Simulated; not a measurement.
# Ta2O5 (I4/mmm): further runs

One crystal, Ta2O5, is run at these levels: BLYP, PBE; tasks: relaxation of cell and atoms, single point.

Everything below comes from runs of the program. Logs are shortened: lines on timing, memory, paths and dates and some standing lists are left out, and cuts for length are marked.

### 1 Starting point

It takes space group I4/mmm (No. 139, tetragonal). Conventional cell: a = 5.303 Å, b = 5.303 Å, c = 9.587 Å, α = 90.00°, β = 90.00°, γ = 90.00°. Around Ta (site symmetry 4mm) lie 5 O at 1.90 to 1.94 Å. O (site symmetry 2/m) is surrounded by 2 Ta at 1.94 Å. Around O (site symmetry 4/mmm) lie 2 Ta at 1.90 Å.

The cell comes from a database or a generator and needn't be the stable form of this composition.

### 2 Relaxation of cell and atoms, BLYP

The input, input.yaml:

```yaml
crystal:
  lattice:
    - [-2.651726, 2.651726, 4.793525]
    - [2.651726, -2.651726, 4.793525]
    - [2.651726, 2.651726, -4.793525]
  atoms:
    - { symbol: Ta, position: [0.801911, 0.801911, 0.0] }
    - { symbol: Ta, position: [0.198089, 0.198089, 0.0] }
    - { symbol: O, position: [0.5, 0.5, 0.5] }
    - { symbol: O, position: [0.0, 0.0, 0.5] }
    - { symbol: O, position: [0.0, 0.5, 0.0] }
    - { symbol: O, position: [0.5, 0.0, 0.0] }
    - { symbol: O, position: [0.0, 0.0, 0.0] }
hamiltonian:
  xc: blyp
  pseudopotentials: { kind: paw }
kpoints:
  mp_grid: { grid: [7, 7, 7] }
scf:
  occupations: { method: fermi_dirac, width: 0.05 }
output:
  forces: true
  stress: true
  eigenvalues: true
  write_density: true
  write_potential: true
  elf: true
  volumetric_format: npy
relax:
  f_tol: 0.01
  max_steps: 40
  cell: { stress_tol: 0.05 }
```

Potentials or basis: built-in PAW.

Run with:

```console
> dft run input.yaml --threads 4 --pin off --max-ram 11264MiB --backend cpu --events-out ev --progress --plain --runs-dir out
```

The program printed:

```text
Warning: RAYON_NUM_THREADS=4 ignored (pool sized by the plan → 4); use --threads N
Engine: dft, aarch64-unknown-linux-gnu
Pseudopotentials: kind: paw
Pseudopotential: Ta, paw, valence charge 13, recommended cutoff 420 eV (normal), Ta.paw
Pseudopotential: O, paw, valence charge 6, recommended cutoff 420 eV (normal), O.paw
Functional definition: BLYP
  parameter beta = 0.0042
  parameter a = 0.04918
  parameter b = 0.132
  parameter c = 0.2533
  parameter d = 0.349
  exchange = b88_x(beta = beta)
  correlation = lyp_c(a = a, b = b, c = c, d = d)
Crystal: 7 atoms, lattice volume = 134.826 Å³
Basis set: ecut = 420 eV, 2625 PW (Γ), exchange–correlation on 90×90×90 points (8 copies of the dense FFT grid, shifted against one another)
Bands: 35, of which v1, the nominal top of the filled ones, is band 28 counted from 1 (27 counted from 0)
Symmetry: 16 space group operations
Space group: I4/mmm (ITA 139), of the structure as read, at distance tolerance 5.1e-5 Å
k-points: 40 of 343
Non-local potential: Ta, projectors of the file, l = 0: 3, l = 1: 2, l = 2: 2, l = 3: 1
Non-local potential: O, projectors of the file, l = 0: 2, l = 1: 2, l = 2: 1
PAW form: soft (Blöchl's): semilocal exchange-correlation on the pseudo side does not see the compensation charge
PAW frozen core: Ta, regenerated for the run's functional, and the local potential with it (the file was generated under x = pbe(κ = 0.804, μ = 0.2195149727645171), c = pbe(β = 0.06672455060314922))
PAW frozen core: O, regenerated for the run's functional, and the local potential with it (the file was generated under x = pbe(κ = 0.804, μ = 0.2195149727645171), c = pbe(β = 0.06672455060314922))
PAW one-centre angular grid: Ta, 590 points (default); XC on 64 Gauss nodes
PAW one-centre angular grid: O, 110 points (default); XC on 64 Gauss nodes
Initial density: superposition of atomic densities (neutral atoms: chi_scale 0, normalization atom), corrected by the library's trained network
Initial wavefunctions: pseudopotential atomic-orbital guess
Functional: x = b88, c = lyp
SCF iter   1: F=—  HF=-22767.285240 eV  |F-HF|=—  |Δ(HF+E_count)|=         —  Δρ=1.54e-2  dr2=2.10e-1  ethr=1.77e-3  ⟨swp⟩=5.8  Hψ=5812  notcnv=0
preconditioner: auto → Resta (q_TF=auto, 2.357 Å⁻¹)  ε∞=4.3  [insulator: Δε(μ)=1.993 eV  Ē_g=11.196 eV  σ=0.050 eV  W_gap=1.00  n_scr=30 (ndim 8)  ℏωp=20.2 eV  f_vac=0.315  D(μ)=0.00/eV (n_scr^D=0)  ε∞_Penn≈4.3]
SCF iter   2: F=—  HF=-22767.244162 eV  |F-HF|=—  |Δ(HF+E_count)|=   4.11e-2  Δρ=5.32e-3  dr2=3.18e-2  ethr=3.76e-4  ⟨swp⟩=2.0  Hψ=2692  notcnv=0  defer=84
SCF iter   3: F=—  HF=-22767.239154 eV  |F-HF|=—  |Δ(HF+E_count)|=   5.01e-3  Δρ=1.99e-3  dr2=1.85e-3  ethr=5.68e-5  ⟨swp⟩=2.0  Hψ=2111  notcnv=0  defer=84
SCF iter   4: F=—  HF=-22767.241467 eV  |F-HF|=—  |Δ(HF+E_count)|=   2.31e-3  Δρ=2.68e-4  dr2=1.14e-4  ethr=3.31e-6  ⟨swp⟩=2.1  Hψ=2217  notcnv=0  defer=84
SCF iter   5: F=—  HF=-22767.241686 eV  |F-HF|=—  |Δ(HF+E_count)|=   2.19e-4  Δρ=2.67e-4  dr2=9.22e-5  ethr=2.03e-7  ⟨swp⟩=2.0  Hψ=2192  notcnv=0  defer=84
SCF iter   6: F=—  HF=-22767.241834 eV  |F-HF|=—  |Δ(HF+E_count)|=   1.48e-4  Δρ=4.71e-5  dr2=4.41e-6  ethr=1.65e-7  ⟨swp⟩=2.0  Hψ=2035  notcnv=0  defer=84
SCF iter   7: F=—  HF=-22767.241840 eV  |F-HF|=—  |Δ(HF+E_count)|=   6.03e-6  Δρ=1.32e-5  dr2=4.64e-7  ethr=7.88e-9  ⟨swp⟩=2.0  Hψ=1800  notcnv=0  defer=84
SCF iter   8: F=-22767.241841 eV  HF=-22767.241841 eV  |F-HF|=2.26e-8  |Δ(HF+E_count)|=   3.91e-7  Δρ=3.21e-6  dr2=3.16e-8  ethr=1.79e-10  ⟨swp⟩=14.5  Hψ=10041  notcnv=0
SCF 1 converged in 8 iterations: F = -22767.241841 eV  dr2 = 3.16e-8
[... 44 lines left out ...]
SCF iter   2: F=—  HF=-22767.255478 eV  |F-HF|=—  |Δ(HF+E_count)|=   4.95e-5  Δρ=5.35e-5  dr2=4.10e-6  ethr=2.89e-8  ⟨swp⟩=2.0  Hψ=1985  notcnv=0
SCF iter   3: F=—  HF=-22767.255477 eV  |F-HF|=—  |Δ(HF+E_count)|=   7.34e-7  Δρ=2.68e-5  dr2=1.46e-6  ethr=7.33e-9  ⟨swp⟩=2.6  Hψ=2290  notcnv=0
SCF iter   4: F=—  HF=-22767.255477 eV  |F-HF|=—  |Δ(HF+E_count)|=   2.59e-7  Δρ=7.18e-6  dr2=1.74e-7  ethr=2.60e-9  ⟨swp⟩=2.0  Hψ=1899  notcnv=0
SCF iter   5: F=-22767.255477 eV  HF=-22767.255477 eV  |F-HF|=1.40e-9  |Δ(HF+E_count)|=   1.42e-9  Δρ=3.02e-6  dr2=1.45e-8  ethr=7.82e-11  ⟨swp⟩=8.9  Hψ=8794  notcnv=0
SCF 5 converged in 5 iterations: F = -22767.255477 eV  dr2 = 1.45e-8
relax step   5: F+E_penalty+E_count = -22767.25547684 eV  Δ(F+E_penalty+E_count) = +2.455e-4 eV  max|allowed force component| = 2.032e-3 eV/Å  Δτ_max = 0.0005 Å  P = +0.007 GPa  Ω = 136.874 Å³  energy of the carried Pulay correction = -2.842e-4 eV  (5 SCF iters, dr2 threshold 4.38e-8 eV, accepted)
iter 1 solved again at ethr=3.58e-8 eV; its pass at ethr=3.10e-3 eV (dr2=2.01e-5 eV) is discarded
SCF iter   1: F=—  HF=-22767.255613 eV  |F-HF|=—  |Δ(HF+E_count)|=         —  Δρ=9.23e-6  dr2=2.60e-8  ethr=3.58e-8  ⟨swp⟩=3.5  Hψ=9901  notcnv=0
SCF iter   2: F=—  HF=-22767.255732 eV  |F-HF|=—  |Δ(HF+E_count)|=   1.19e-4  Δρ=4.94e-6  dr2=1.27e-8  ethr=4.64e-11  ⟨swp⟩=3.0  Hψ=2929  notcnv=0
SCF iter   3: F=—  HF=-22767.255733 eV  |F-HF|=—  |Δ(HF+E_count)|=   9.79e-7  Δρ=2.75e-6  dr2=3.77e-9  ethr=2.27e-11  ⟨swp⟩=2.0  Hψ=2131  notcnv=0
SCF iter   4: F=—  HF=-22767.255733 eV  |F-HF|=—  |Δ(HF+E_count)|=   4.88e-7  Δρ=8.31e-7  dr2=8.40e-10  ethr=6.73e-12  ⟨swp⟩=2.0  Hψ=2072  notcnv=0
SCF iter   5: F=—  HF=-22767.255733 eV  |F-HF|=—  |Δ(HF+E_count)|=   3.19e-8  Δρ=3.24e-7  dr2=1.61e-10  ethr=1.50e-12  ⟨swp⟩=2.0  Hψ=1929  notcnv=0
SCF iter   6: F=—  HF=-22767.255733 eV  |F-HF|=—  |Δ(HF+E_count)|=  1.78e-10  Δρ=3.36e-7  dr2=1.32e-10  ethr=1.00e-12  ⟨swp⟩=7.0  Hψ=6556  notcnv=0
SCF iter   7: F=-22767.255733 eV  HF=-22767.255733 eV  |F-HF|=1.09e-11  |Δ(HF+E_count)|=  1.82e-11  Δρ=2.80e-8  dr2=4.59e-13  ethr=1.00e-12  ⟨swp⟩=5.0  Hψ=6496  notcnv=0
SCF 6 converged in 7 iterations: F = -22767.255733 eV  dr2 = 4.59e-13
relax step   6: F+E_penalty+E_count = -22767.25573327 eV  Δ(F+E_penalty+E_count) = -2.564e-4 eV  max|allowed force component| = 2.082e-3 eV/Å  Δτ_max = 0.0000 Å  P = +0.009 GPa  Ω = 136.874 Å³  stress off target by 3.46e-2 GPa  SCF on the basis re-selected at this cell (its energy is not comparable with the rows above)  (7 SCF iters)
basis re-selected at this cell: Δ(F+E_penalty+E_count) = -2.564e-4 eV, ΔP = +0.002 GPa vs the last step (what re-selecting the basis moved, of the pressure what is left beyond the Pulay correction that the steps carried, after the strain that the cell walked since its last selection, with what the two solves' SCF thresholds leave and, on support functions, any second-order correction that the steps lacked; it is no measure of the basis error at this ecutwfc). This SCF's stress stands 3.46e-2 GPa from its target on what of the cell is left free (relax.cell.stress_tol is 5.00e-2 GPa) and its largest allowed force component is 2.08e-3 eV/Å (relax.f_tol is 1.00e-2 eV/Å): within both
SCF converged after 7 iterations
Free energy (F): -22767.255733 eV
Harris-Foulkes:  -22767.255733 eV  (|F-HF|=1.09e-11)
Internal energy: -22767.255733 eV  (E = F + TS)
E sigma→0 (E₀):  -22767.255733 eV
Fermi energy:    5.113024 eV
--- Per-component energies (eV) ---
  E_band       = -736.894541
  E_kinetic    = 1593.884924
  E_local      = -5766.828336  (includes V_loc(G=0)·N_el)
  E_nonlocal   = 272.075713
  E_hartree    = 2214.440094
  E_xc         = -790.637882
  E_vxc        = -857.673934  (∫ρ·V_xc dr)
  E_paw        = -17653.353689  (= ΣΔE_a)
  E_vpaw       = -407.245925  (= ΣTr[D̂ρ^β])
  E_aug_tail   = 0.012809  (compensation charges beyond the density's cutoff)
  E_ewald      = -2637.332520
  E_core_change = 0.483155  (= ΣΔE_core)
  E_smearing   = -0.000000  (= −TS)
  E_closure    = -0.000000  (closes the sum)
  Σ components = -22767.255733   (vs F -22767.255733, Δ=0.00e0)
--- Forces (eV/Å), atoms counted from 1 ---
  atom   1  Ta     0.00000000     0.00000000    -0.00208243
  atom   2  Ta     0.00000000     0.00000000     0.00208243
  atom   3  O      0.00000000     0.00000000    -0.00000000
  atom   4  O      0.00000000     0.00000000     0.00000000
  atom   5  O      0.00000000    -0.00000000     0.00000000
  atom   6  O      0.00000000    -0.00000000    -0.00000000
  atom   7  O     -0.00000000     0.00000000     0.00000000
  max |Σ_I F_I| component: 1.30e-17 eV/Å
--- Stress (GPa, compression-positive) ---
       -0.004505       0.000000       0.000000
        0.000000      -0.004505      -0.000000
        0.000000      -0.000000       0.034635
  P = ⅓ Tr σ = 0.0085 GPa (0.085 kbar)
--- Band table (eV; the first three rows and the last of 40) ---
  k-point 0: bands = ["-64.3309", "-64.3296", "-31.0826", "-30.9965", "-30.8412", "-30.8412", "-30.7495", "-30.7495", "-14.2202", "-13.5675", "-13.0671", "-12.2458", "-12.2458", "-1.8781", "-1.8554", "-1.7386", "-0.8420", "-0.7824", "-0.7824", "1.1112", "1.1112", "1.1439", "2.3212", "2.3212", "2.8391", "3.1138", "3.1138", "4.2190", "5.9444", "6.1607", "6.1607", "6.7324", "8.4867", "10.0847", "10.1402"]
  k-point 1: bands = ["-64.3308", "-64.3297", "-31.0824", "-30.9977", "-30.8422", "-30.8220", "-30.7682", "-30.7487", "-14.1936", "-13.4872", "-12.9855", "-12.4818", "-12.2538", "-1.8525", "-1.8171", "-1.2586", "-0.7838", "-0.7030", "-0.6136", "0.7262", "1.0960", "1.1142", "1.9945", "2.3125", "2.5652", "2.6752", "2.9035", "4.0117", "6.1775", "6.5654", "6.7472", "6.9274", "8.7569", "9.7640", "9.9909"]
  k-point 2: bands = ["-64.3306", "-64.3299", "-31.0815", "-30.9991", "-30.8444", "-30.8104", "-30.7799", "-30.7468", "-14.1563", "-13.3678", "-12.9617", "-12.6863", "-12.2715", "-1.8423", "-1.8108", "-0.8913", "-0.7829", "-0.1338", "-0.0075", "0.0338", "1.1124", "1.1287", "1.7136", "1.9794", "2.2015", "2.2946", "2.5528", "3.3772", "6.2018", "7.3325", "7.7159", "7.9348", "8.8064", "9.1842", "9.6553"]
  k-point 39: bands = ["-64.3305", "-64.3300", "-31.0774", "-31.0026", "-30.8398", "-30.8397", "-30.7509", "-30.7508", "-14.0977", "-13.6337", "-13.0296", "-12.3302", "-12.2950", "-1.7869", "-1.7545", "-1.6210", "-0.7521", "0.0054", "0.0419", "0.0541", "0.1524", "0.8755", "1.8638", "1.9041", "2.6996", "2.7239", "3.0530", "4.1226", "6.3780", "7.8973", "8.0268", "8.7027", "8.9478", "8.9842", "9.2271"]
--- Relaxed structure (4 steps of the walk, 4 accepted, 2 SCFs on fresh bases) ---
  F+E_penalty+E_count = -22767.25573327 eV   max|allowed force component| = 2.082e-3 eV/Å   (the final SCF, on the basis selected at the relaxed cell)
  cell:  # Å, volume = 136.8740 Å³
    - [-2.6616024903420326, 2.6616024903420326, 4.83030630294113]
    - [2.6616024903420326, -2.6616024903420326, 4.83030630294113]
    - [2.6616024903420326, 2.6616024903420326, -4.83030630294113]
  atoms:
    - { symbol: Ta, position: [0.8023739839578221, 0.8023739839578221, -4.1727019898659285e-34] }
    - { symbol: Ta, position: [0.19762601604217792, 0.19762601604217792, -3.4062708464021704e-34] }
    - { symbol: O, position: [0.5, 0.5, 0.5] }
    - { symbol: O, position: [0.0, 0.0, 0.5] }
    - { symbol: O, position: [0.0, 0.5, 0.0] }
    - { symbol: O, position: [0.5, 0.0, 0.0] }
    - { symbol: O, position: [1.615575433952978e-20, 1.615575433952843e-20, -9.597797414330132e-34] }
```

Wall time 19 s (4 threads of Arm Neoverse V1, shared host); peak memory 0.57 GiB.

Results:

- Free energy: -22767.2557 eV
- Relaxed volume: 19.55 Å³/atom
- Relaxed cell: a = 6.124 Å, b = 6.124 Å, c = 6.124 Å, α = 128.48°, β = 128.48°, γ = 75.86°
- Space group after relaxing (to 0.05 Å): I4/mmm (No. 139)
- Energy gained by relaxing: 2.0 meV/atom
- Ionic steps: 6
- Pressure after relaxing: 0.0 GPa
- Band gap on the k mesh: 1.73 eV, direct

Forces on the atoms (eV/Å):
```
Ta   0.000  0.000 -0.002
Ta   0.000  0.000  0.002
O    0.000  0.000  0.000
O    0.000  0.000  0.000
O    0.000  0.000  0.000
O    0.000  0.000  0.000
O    0.000  0.000  0.000
```

The path:
| step | energy change (eV) | largest force (eV/Å) | volume (Å³) |
| --- | --- | --- | --- |
| 1 | 0.0000 | 0.0401 | 134.83 |
| 2 | -0.0055 | 0.0603 | 136.99 |
| 3 | -0.0064 | 0.0043 | 136.79 |
| 4 | -0.0139 | 0.0044 | 136.79 |
| 5 | -0.0136 | 0.0020 | 136.87 |
| 6 | -0.0139 | 0.0021 | 136.87 |

Final structure:
```
CELL_PARAMETERS angstrom
-2.66160 2.66160 4.83031
2.66160 -2.66160 4.83031
2.66160 2.66160 -4.83031
ATOMIC_POSITIONS crystal
Ta 0.80237 0.80237 0.00000
Ta 0.19763 0.19763 0.00000
O 0.50000 0.50000 0.50000
O 0.00000 0.00000 0.50000
O 0.00000 0.50000 0.00000
O 0.50000 0.00000 0.00000
O 0.00000 0.00000 0.00000
```

Caveat: odd divisions of the mesh miss points on the zone boundary, where band edges often lie, so the gap on the mesh can be too wide; the plane-wave basis is chosen anew once the cell has moved, so the energies of steps on either side of that aren't comparable; the pressure holds a Pulay correction of +0.5 GPa for the finite cutoff; spin-orbit coupling is left out, which moves the levels of the heavy elements; the PAW data sets come from PBE, with cores solved anew for the run's functional, which leaves a small shift of forces and pressure. Expect the measured gap to be larger: semilocal functionals such as BLYP lack the derivative discontinuity.

(Part 1 of 2 ends here.)
